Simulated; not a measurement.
## How far is PAW off for ZrOs?

```
Zr Os
1.0
     3.27649    0.00000    0.00000
     0.00000    3.27649    0.00000
     0.00000    0.00000    3.27649
Zr Os
1 1
Cartesian
  1.6382 1.6382 1.6382
  0.0000 0.0000 0.0000
```

Atom numbers follow the list: Zr1, Os2.

The cell is the one relaxed in the Materials Project (mp-11541), not relaxed further here; entries there can be hypothetical.

No spin–orbit coupling, which matters for the heavy atoms here.

All numbers are computed: DFT, PBE, PAW with the program's default frozen-core files, scalar-relativistic; DFT, PBE, all-electron LAPW, scalar-relativistic.

For PAW: a Γ-centred 11×11×11 k mesh, Fermi–Dirac smearing of 0.05 eV, cutoff 420 eV, no spin polarisation. LAPW targets a basis error of 0.25 meV/atom. The runs share mesh, smearing and spin set-up. Plane-wave (PAW) pressures include the program's estimate of the Pulay term.

Stress and pressure are positive in compression.

Levels count from the Fermi level.

PAW results:

| quantity | PAW |
| --- | --- |
| pressure (GPa) | 1.14 |
| highest filled level at M (eV) | -3.182 |
| lowest empty level at M (eV) | 0.586 |
| highest filled level at R (eV) | -2.032 |
| lowest empty level at R (eV) | 0.680 |
| highest filled level at X (eV) | -0.608 |
| lowest empty level at X (eV) | 1.038 |

(1) What does LAPW (all electrons) give for the same quantities?

## Answers

(1) 
```
                      quantity    LAPW
                pressure (GPa)    1.15
highest filled level at M (eV)  -3.182
  lowest empty level at M (eV)   0.586
highest filled level at R (eV)  -2.031
  lowest empty level at R (eV)   0.680
highest filled level at X (eV)  -0.609
  lowest empty level at X (eV)   1.038
```

Cost: of two timed runs behind this (inputs of 2 atoms), the shorter took 12 s of wall time and the longer 26 s, on one thread (processor not recorded). The program was a development build.
